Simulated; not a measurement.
## LaP under changes of volume

One of the cells (27.339 Å³/atom); the others are scaled copies at fixed shape and fractional positions:

```
CELL_PARAMETERS angstrom
0.00000 3.01250 3.01250
3.01250 0.00000 3.01250
3.01250 3.01250 0.00000
ATOMIC_POSITIONS crystal
La 0.00000 0.00000 0.00000
P 0.50000 0.50000 0.50000
```

```yaml
Program: an electronic-structure code
Functional: LDA
Potentials_or_basis: all-electron LAPW, scalar-relativistic
Cutoff: 151 eV (chosen from the basis error)
Basis_error_allowed: 0.001 eV/atom
k_mesh: 8 × 8 × 8
Occupations: fermi-dirac, width 0.05 eV
Spin: no spin polarisation
```

```csv
volume (Å³/atom),energy over the lowest point (meV/atom),pressure (GPa)
25.699,2.33,1.6
26.245,0.00,-0.2
26.792,3.30,-1.8
27.339,?,?
27.886,24.76,-4.5
28.432,42.03,-5.7
28.979,63.13,-6.7
```

Question: What does the run at 27.339 Å³/atom give?

Answer: Energy over the lowest point 11.70 meV/atom; pressure -3.2 GPa.

Worked out: A Birch-Murnaghan fit of order 3 (a polynomial in V^(-2/3)) to the other rows has its minimum at 26.19 Å³/atom with B0 = V·E''(V) = 80 GPa and B' = 3.6. It gives 11.71 meV/atom at 27.339 Å³/atom, against the run's 11.70, and -dE/dV = -3.2 GPa, against -3.2.

Energies are extrapolated to zero smearing.

Time and hardware: 7 timed runs behind this (LDA single point; inputs of 2 atoms) took 2.3 to 3.6 s of wall time each (median 2.5 s), on 2 threads of AMD EPYC 7R43 (Zen 3). Launch command: `dft run input.yaml --threads 2 --pin off --max-ram 6144MiB --backend cpu --events-out ev --progress --plain --runs-dir out`. The hosts were shared, so the times are rough. The program was a development build.
